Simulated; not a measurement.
# Relaxation of ZrGe2, part 2 of 2

The start is ZrGe2, a crystal from a database, its volume scaled a little. Where does it settle when we relax cell and atoms at 5 GPa, and what is it like there?

DFT, PBE, no spin polarisation, plane waves, PAW. Relaxing cell and atoms at 5 GPa. The steps go on from the part before.

### Step 3. The log goes on: semilocal partner

The log, continued:

```text
iter 1 solved again at ethr=2.80e-7 eV; its pass at ethr=3.10e-3 eV (dr2=2.24e-4 eV) is discarded
SCF iter   1: F=—  HF=-25551.248109 eV  |F-HF|=—  |Δ(HF+E_count)|=         —  Δρ=4.93e-4  dr2=2.66e-4  ethr=2.80e-7  ⟨swp⟩=2.6  Hψ=8151  notcnv=0
preconditioner: auto → Kerker (q_TF=auto, 2.602 Å⁻¹)  [metal: Δε(μ)=0.114 eV  Ē_g=21.024 eV  σ=0.100 eV  W_gap=0.27  n_scr=32 (ndim 8)  ℏωp=31.4 eV  f_vac=0.000  D(μ)=1.21/eV (n_scr^D=2)]
SCF iter   2: F=—  HF=-25551.248070 eV  |F-HF|=—  |Δ(HF+E_count)|=   3.84e-5  Δρ=2.97e-4  dr2=1.09e-4  ethr=2.80e-7  ⟨swp⟩=1.1  Hψ=1880  notcnv=0
SCF iter   3: F=—  HF=-25551.248034 eV  |F-HF|=—  |Δ(HF+E_count)|=   3.62e-5  Δρ=4.04e-5  dr2=2.18e-6  ethr=1.37e-7  ⟨swp⟩=2.0  Hψ=2335  notcnv=0
SCF iter   4: F=—  HF=-25551.248034 eV  |F-HF|=—  |Δ(HF+E_count)|=   4.64e-7  Δρ=1.82e-5  dr2=3.03e-7  ethr=4.92e-10  ⟨swp⟩=9.3  Hψ=14834  notcnv=0
SCF iter   5: F=-25551.248033 eV  HF=-25551.248033 eV  |F-HF|=2.24e-9  |Δ(HF+E_count)|=   2.96e-7  Δρ=6.77e-6  dr2=3.24e-8  ethr=3.78e-10  ⟨swp⟩=7.3  Hψ=11328  notcnv=0
SCF 5 converged in 5 iterations: F = -25551.248033 eV  dr2 = 3.24e-8
  Residual-converged pass: ⟨swp⟩=1.0  Hψ=2028  notcnv=0  max |occ|·‖R‖ = 7.0e-9 eV (tolerance 1.0e-8 eV)  dr2=3.24e-8  dr2_onsite=5.69e-9  max |Δocc| = 2.7e-11
relax step   5: F+E_penalty+E_count = -25551.24803331 eV  Δ(F+E_penalty+E_count) = -5.691e-5 eV  max|allowed force component| = 1.873e-3 eV/Å  Δτ_max = 0.0062 Å  P = +5.024 GPa  Ω = 106.278 Å³  energy of the carried Pulay correction = +1.059e-3 eV  (5 SCF iters, dr2 threshold 3.93e-7 eV, accepted)
Crystal: 6 atoms, lattice volume = 106.296 Å³
iter 1 solved again at ethr=2.23e-9 eV; its pass at ethr=3.10e-3 eV (dr2=1.78e-6 eV) is discarded
SCF iter   1: F=—  HF=-25551.248591 eV  |F-HF|=—  |Δ(HF+E_count)|=         —  Δρ=3.11e-5  dr2=2.06e-6  ethr=2.23e-9  ⟨swp⟩=2.2  Hψ=7735  notcnv=0
preconditioner: auto → Kerker (q_TF=auto, 2.602 Å⁻¹)  [metal: Δε(μ)=0.109 eV  Ē_g=21.024 eV  σ=0.100 eV  W_gap=0.26  n_scr=32 (ndim 8)  ℏωp=31.4 eV  f_vac=0.000  D(μ)=1.21/eV (n_scr^D=2)]
SCF iter   2: F=—  HF=-25551.248599 eV  |F-HF|=—  |Δ(HF+E_count)|=   7.92e-6  Δρ=1.91e-5  dr2=8.59e-7  ethr=2.23e-9  ⟨swp⟩=1.2  Hψ=1888  notcnv=0
SCF iter   3: F=—  HF=-25551.248599 eV  |F-HF|=—  |Δ(HF+E_count)|=   2.38e-7  Δρ=3.57e-6  dr2=3.40e-8  ethr=1.07e-9  ⟨swp⟩=2.0  Hψ=2317  notcnv=0
SCF iter   4: F=-25551.248599 eV  HF=-25551.248599 eV  |F-HF|=6.08e-9  |Δ(HF+E_count)|=   1.02e-8  Δρ=1.90e-6  dr2=6.00e-9  ethr=9.47e-12  ⟨swp⟩=7.0  Hψ=9719  notcnv=0
SCF 6 converged in 4 iterations: F = -25551.248599 eV  dr2 = 6.00e-9
relax step   6: F+E_penalty+E_count = -25551.24859875 eV  Δ(F+E_penalty+E_count) = -5.654e-4 eV  max|allowed force component| = 2.905e-4 eV/Å  Δτ_max = 0.0001 Å  P = +5.000 GPa  Ω = 106.296 Å³  energy of the carried Pulay correction = +1.055e-3 eV  (4 SCF iters, dr2 threshold 7.58e-9 eV, accepted)
Initial wavefunctions: pseudopotential atomic-orbital guess (no wavefunctions were taken with the density)
iter 1 solved again at ethr=4.28e-9 eV; its pass at ethr=3.10e-3 eV (dr2=3.42e-6 eV) is discarded
SCF iter   1: F=—  HF=-25551.247557 eV  |F-HF|=—  |Δ(HF+E_count)|=         —  Δρ=3.93e-5  dr2=2.76e-7  ethr=4.28e-9  ⟨swp⟩=3.3  Hψ=12740  notcnv=0
SCF iter   2: F=—  HF=-25551.247566 eV  |F-HF|=—  |Δ(HF+E_count)|=   8.35e-6  Δρ=2.85e-5  dr2=3.14e-7  ethr=3.45e-10  ⟨swp⟩=2.0  Hψ=3122  notcnv=0
SCF iter   3: F=—  HF=-25551.247566 eV  |F-HF|=—  |Δ(HF+E_count)|=   1.79e-7  Δρ=1.09e-5  dr2=4.87e-8  ethr=3.45e-10  ⟨swp⟩=2.7  Hψ=3032  notcnv=0
SCF iter   4: F=—  HF=-25551.247566 eV  |F-HF|=—  |Δ(HF+E_count)|=   5.76e-9  Δρ=1.56e-6  dr2=2.22e-9  ethr=6.09e-11  ⟨swp⟩=2.0  Hψ=3091  notcnv=0
SCF iter   5: F=—  HF=-25551.247566 eV  |F-HF|=—  |Δ(HF+E_count)|=  9.24e-10  Δρ=2.75e-7  dr2=1.49e-10  ethr=2.77e-12  ⟨swp⟩=2.0  Hψ=3124  notcnv=0
SCF iter   6: F=-25551.247566 eV  HF=-25551.247566 eV  |F-HF|=2.55e-11  |Δ(HF+E_count)|=  7.28e-12  Δρ=7.58e-8  dr2=2.35e-11  ethr=1.00e-12  ⟨swp⟩=5.2  Hψ=7861  notcnv=0
SCF 7 converged in 6 iterations: F = -25551.247566 eV  dr2 = 2.35e-11
relax step   7: F+E_penalty+E_count = -25551.24756595 eV  Δ(F+E_penalty+E_count) = +1.033e-3 eV  max|allowed force component| = 2.965e-4 eV/Å  Δτ_max = 0.0000 Å  P = +5.000 GPa  Ω = 106.296 Å³  stress off target by 1.17e-3 GPa  SCF on the basis re-selected at this cell (its energy is not comparable with the rows above)  (6 SCF iters)
basis re-selected at this cell: Δ(F+E_penalty+E_count) = +1.033e-3 eV, ΔP = -0.000 GPa vs the last step (what re-selecting the basis moved, of the pressure what is left beyond the Pulay correction that the steps carried, after the strain that the cell walked since its last selection, with what the two solves' SCF thresholds leave and, on support functions, any second-order correction that the steps lacked; it is no measure of the basis error at this ecutwfc). This SCF's stress stands 1.17e-3 GPa from its target on what of the cell is left free (relax.cell.stress_tol is 5.00e-2 GPa) and its largest allowed force component is 2.96e-4 eV/Å (relax.f_tol is 1.00e-2 eV/Å): within both
SCF converged after 6 iterations
Free energy (F): -25551.247566 eV
Harris-Foulkes:  -25551.247566 eV  (|F-HF|=2.55e-11)
Internal energy: -25551.205289 eV  (E = F + TS)
E sigma→0 (E₀):  -25551.226428 eV
Entropy (-TS):   -0.042277 eV (-7.046 meV/atom)
Fermi energy:    14.540893 eV
--- Per-component energies (eV) ---
  E_band       = -462.488989
  E_kinetic    = 1120.999610
  E_local      = -9505.039561  (includes V_loc(G=0)·N_el)
  E_nonlocal   = 1832.112166
  E_hartree    = 4073.588455
  E_xc         = -632.078303
  E_vxc        = -649.187299  (∫ρ·V_xc dr)
  E_paw        = -13985.513751  (= ΣΔE_a)
  E_vpaw       = -1408.552066  (= ΣTr[D̂ρ^β])
  E_aug_tail   = 0.001268  (compensation charges beyond the density's cutoff)
  E_ewald      = -8455.275174
  E_smearing   = -0.042277  (= −TS)
  E_closure    = -0.000000  (closes the sum)
  Σ components = -25551.247566   (vs F -25551.247566, Δ=0.00e0)
--- Forces (eV/Å), atoms counted from 1 ---
  atom   1  Ge    -0.00000000    -0.00029645     0.00000000
  atom   2  Ge     0.00000000     0.00029645    -0.00000000
  atom   3  Zr    -0.00000000    -0.00005492     0.00000000
  atom   4  Zr     0.00000000     0.00005492     0.00000000
  atom   5  Ge    -0.00000000     0.00003638     0.00000000
  atom   6  Ge     0.00000000    -0.00003638     0.00000000
  max |Σ_I F_I| component: 1.73e-18 eV/Å
--- Stress (GPa, compression-positive) ---
        4.999772      -0.000000       0.000000
       -0.000000       4.999124       0.000000
        0.000000       0.000000       5.001167
  P = ⅓ Tr σ = 5.0000 GPa (50.000 kbar)
--- Band table (eV; the first three rows and the last of 39) ---
  k-point 0: bands = ["-34.5421", "-34.5307", "-12.7305", "-12.6431", "-12.6259", "-12.5949", "-12.5929", "-12.5646", "-10.3038", "-10.2725", "-10.2472", "-10.1705", "-10.1703", "-10.1645", "-10.1544", "-10.1161", "-10.1098", "-10.0966", "-10.0792", "-10.0690", "-10.0637", "-10.0593", "-10.0555", "-10.0025", "-9.9830", "-9.9825", "-9.9426", "-9.9147", "1.8346", "3.6074", "5.9213", "10.2145", "11.6607", "11.7239", "11.7330", "11.7631", "12.3055", "12.4411", "12.5090", "14.2674", "15.7109", "16.0012", "16.0341", "16.5140", "16.5960", "16.6983", "17.1980", "17.3090"]
  k-point 1: bands = ["-34.5385", "-34.5293", "-12.7217", "-12.6533", "-12.6460", "-12.6323", "-12.6097", "-12.5911", "-10.2903", "-10.2407", "-10.2323", "-10.1748", "-10.1733", "-10.1532", "-10.1370", "-10.1289", "-10.1142", "-10.0818", "-10.0706", "-10.0610", "-10.0593", "-10.0501", "-10.0492", "-10.0162", "-9.9901", "-9.9898", "-9.9533", "-9.9514", "2.2918", "3.9582", "6.2707", "8.3603", "9.6764", "11.8095", "11.9598", "12.2721", "12.3136", "12.5805", "13.4719", "14.2323", "15.0519", "15.3243", "15.4851", "16.0732", "16.6917", "17.4201", "17.6668", "18.0807"]
  k-point 2: bands = ["-34.5317", "-34.5281", "-12.7411", "-12.7350", "-12.6491", "-12.6441", "-12.6372", "-12.6098", "-10.2524", "-10.2056", "-10.1987", "-10.1657", "-10.1619", "-10.1552", "-10.1447", "-10.1088", "-10.0866", "-10.0682", "-10.0651", "-10.0585", "-10.0548", "-10.0446", "-10.0300", "-10.0297", "-10.0232", "-10.0082", "-10.0082", "-9.9830", "3.5959", "4.9953", "5.5418", "6.5340", "8.7436", "10.3798", "12.0206", "12.1519", "12.7374", "12.7690", "14.0044", "14.5979", "15.0745", "15.1003", "15.9468", "16.6969", "16.7494", "16.8832", "16.8874", "17.5787"]
  k-point 38: bands = ["-34.5257", "-34.5224", "-12.7514", "-12.7436", "-12.7152", "-12.7090", "-12.6334", "-12.5994", "-10.2493", "-10.2010", "-10.1988", "-10.1666", "-10.1637", "-10.1613", "-10.1608", "-10.1571", "-10.0972", "-10.0923", "-10.0753", "-10.0745", "-10.0607", "-10.0588", "-10.0575", "-10.0521", "-9.9795", "-9.9794", "-9.9437", "-9.9437", "4.7114", "5.6938", "6.0976", "6.2980", "9.1531", "9.4245", "10.5733", "11.0570", "11.4633", "11.6048", "12.2172", "12.3325", "16.2809", "16.5333", "16.8401", "17.1420", "17.2881", "17.5899", "17.8784", "18.2485"]
--- Relaxed structure (6 steps of the walk, 5 accepted, 1 SCFs on fresh bases) ---
  F+E_penalty+E_count = -25551.24756595 eV   max|allowed force component| = 2.965e-4 eV/Å   (the final SCF, on the basis selected at the relaxed cell)
  cell:  # Å, volume = 106.2958 Å³
    - [3.8049729456249244, -1.5386806837897365e-33, 3.0773613675794733e-34]
    - [1.9024864728124622, -7.430389919081065, -1.6703534898329164e-33]
    - [4.581080004398688e-34, -9.162160008797376e-34, -3.7596975498146166]
  atoms:
    - { symbol: Ge, position: [0.7502364992476522, 0.49952700150469526, 0.75] }
    - { symbol: Ge, position: [0.24976350075234754, 0.5004729984953048, 0.24999999999999997] }
    - { symbol: Zr, position: [0.1039670504557827, 0.7920658990884345, 0.75] }
    - { symbol: Zr, position: [0.8960329495442171, 0.20793410091156567, 0.24999999999999997] }
    - { symbol: Ge, position: [0.43984806475571125, 0.12030387048857741, 0.75] }
    - { symbol: Ge, position: [0.5601519352442886, 0.8796961295114227, 0.24999999999999997] }
--- Löwdin populations: 6 sites ---
  site symbol       q [e]
     0     Ge     14.0790
     1     Ge     14.0790
     2     Zr     11.6921
     3     Zr     11.6921
     4     Ge     14.1436
     5     Ge     14.1436
  spilling = 0.002132 (of n_electrons = 80.000000)
--- Bader charges: 6 sites ---
  site symbol  charge [e]  shift [e]
     0     Ge     -0.4966     0.0000
     1     Ge     -0.4966     0.0000
     2     Zr      1.3170     0.0001
     3     Zr      1.3170     0.0001
     4     Ge     -0.8204     0.0001
     5     Ge     -0.8204     0.0001
  estimated error of the sums over rays = 7.2e-4 e
```

Run time: 74 s. Hardware: 2 threads of Arm Neoverse V2, shared host; peak memory 0.51 GiB.

Step by step:

| step | energy from step 1 (eV/cell) | largest force component (eV/Å) | pressure (GPa) | volume (Å³) |
| --- | --- | --- | --- | --- |
| 1 | 0.0000 | 0.2371 | -0.40 | 111.41 |
| 2x | 0.3989 | 0.6049 | 12.82 | 100.57 |
| 3 | 0.0469 | 0.0445 | 4.45 | 106.77 |
| 4 | 0.0611 | 0.0532 | 4.97 | 106.31 |
| 5 | 0.0610 | 0.0019 | 5.02 | 106.28 |
| 6 | 0.0604 | 0.0003 | 5.00 | 106.30 |
| 7 | 0.0615 | 0.0003 | 5.00 | 106.30 |

Step 1 is the start. Step 7 repeats the geometry before on a plane-wave basis chosen anew for that cell, so the energy can jump there without any move; the table keeps such jumps. 1 step was tried and not accepted (marked x).

| input's cell | before | after | change |
| --- | --- | --- | --- |
| a (Å) | 3.844 | 3.805 | -1.0 % |
| b (Å) | 7.836 | 7.670 | -2.1 % |
| c (Å) | 3.815 | 3.760 | -1.5 % |
| γ (°) | 75.80 | 75.64 | -0.16° |
| volume (Å³/atom) | 18.57 | 17.72 | -4.6 % |

The largest move, 0.03 Å, apart from the change of the cell, is shared by several atoms, Zr3 among them.

At a target of 5 GPa the walk lowers the enthalpy E + PV, so the energy alone may rise.

### Step 4. Density of states

States per cell by energy window, from dos.tsv and pdos.tsv (tetrahedra; eV from the Fermi level):

| from | to | total | Ge s | Ge p | Zr d |
| --- | --- | --- | --- | --- | --- |
| -8.0 | -7.0 | 1.35 | 0.82 | 0.26 | 0.22 |
| -7.0 | -6.0 | 0.63 | 0.37 | 0.15 | 0.09 |
| -6.0 | -5.0 | 1.07 | 0.13 | 0.68 | 0.17 |
| -5.0 | -4.0 | 2.09 | 0.18 | 1.32 | 0.42 |
| -4.0 | -3.0 | 3.19 | 0.18 | 2.04 | 0.80 |
| -3.0 | -2.0 | 5.05 | 0.14 | 2.83 | 1.94 |
| -2.0 | -1.0 | 3.34 | 0.13 | 1.45 | 1.67 |
| -1.0 | 0.0 | 1.39 | 0.10 | 0.51 | 0.75 |
| 0.0 | 1.0 | 2.38 | 0.17 | 0.76 | 1.35 |
| 1.0 | 2.0 | 3.89 | 0.46 | 0.94 | 2.23 |

The bands computed are complete only to about 2.8 eV above the Fermi level.

### Step 5. How the electrons are shared

Gathered by element (positive charge: electrons given up): Löwdin charges also hold the electrons that the projection spills.

| element | atoms | Bader charge (e) | Bader volume (Å³) | Löwdin charge (e) |
| --- | --- | --- | --- | --- |
| Ge | 4 | -0.82 to -0.50 | 18.7 to 19.8 | -0.14 to -0.08 |
| Zr | 2 | +1.32 | 14.6 | +0.31 |

Löwdin charges rest on a small set of atomic orbitals that misses 0.2 % of the electrons, so they need not add up to the cell's charge and can differ from Bader's even in sign.

### Step 6. Maps of the fields

Maps in the plane spanned by a and b at height 0.750 along c (axes of the input's cell), one cell: a runs left to right (12 points from zero), b bottom to top (23 points), 76° apart. Near the nuclei they are pseudo-fields.

Valence density. Ten steps from '0' (0.07 e/Å³) to '9' (50.00 e/Å³), finer at the low end (step k begins (100^(k/10) - 1)/99 of the way up):
```
000000000000
221000000001
443200000012
444310000013
444420000013
444420000002
233210000000
011100000000
000000111110
000000124421
100000137962
100000026973
100000012542
000000001111
000000000000
000000000000
000000000000
000122110000
001246421000
001269831000
000148841000
000113321000
000001110000
```

ELF. Ten even steps from '0' (0.00) to '9' (0.81):
```
111234444311
664113333113
999611332128
837941232139
803971132129
988971244216
689841366522
223223677774
521136655566
642246541135
443235420003
442123430002
431002443113
531001355555
631001136777
432333234666
445544554444
466544567533
476410156743
476400025763
466410015764
356542134664
224543334542
```

Atoms within 0.2 Å of the plane, in fractions of a and b: Ge at (0.75, 0.50), Zr at (0.10, 0.79), Ge at (0.44, 0.12).

Scans along the contacts give these minima of the density:

| contact | length (Å) | minimum at (fraction) | density (e/Å³) | ELF |
| --- | --- | --- | --- | --- |
| Ge5–Ge6 | 2.594 | 0.50 | 0.351 | 0.50 |
| Zr3–Ge6 | 2.753 | 0.50 | 0.301 | 0.35 |

```
fraction  Ge5–Ge6  Zr3–Ge6
     0.2     3.89      3.5
     0.3    0.813     1.39
     0.4     0.42    0.434
     0.5    0.351    0.301
     0.6     0.42    0.397
     0.7    0.813    0.727
     0.8     3.89     3.08
```

(Smooth valence density in e/Å³ at fractions of each contact.)

### Step 7. Results

The summary covers parts 1 to 2.

| quantity | value |
| --- | --- |
| moves | 4 |
| largest move | 0.03 Å (Zr) |
| space group (0.01 Å), before / after | Cmcm / Cmcm |
| cell | a = 3.805 Å, b = 7.670 Å, c = 3.760 Å, α = 90.00°, β = 90.00°, γ = 75.64° |
| volume | 17.72 Å³/atom (-4.6 %) |
| pressure at the end | 5.00 GPa |
| character | metal |
| density of states, mean within 0.25 eV of the Fermi level | 0.63 per eV per cell |
| Bader charges | Ge -0.82 to -0.50, Zr +1.32 e |

**Reading.** The volume shrank by 4.6 %, and the largest move of an atom is 0.03 Å apart from the change of the cell. The run held to 8 symmetry operations, so a lower structure without them is not ruled out. Bands cross the Fermi level: a metal; within 0.25 eV of the Fermi level the density of states averages 0.63 per eV per cell, mostly Zr d (55 %) and Ge p (34 %), but it varies sharply: 0.3 at the Fermi level itself, on this mesh. Zr loses most charge (+1.32 e on average) and Ge gains most (-0.66 e).

Caveats: the k mesh is coarse for a cell without a gap.
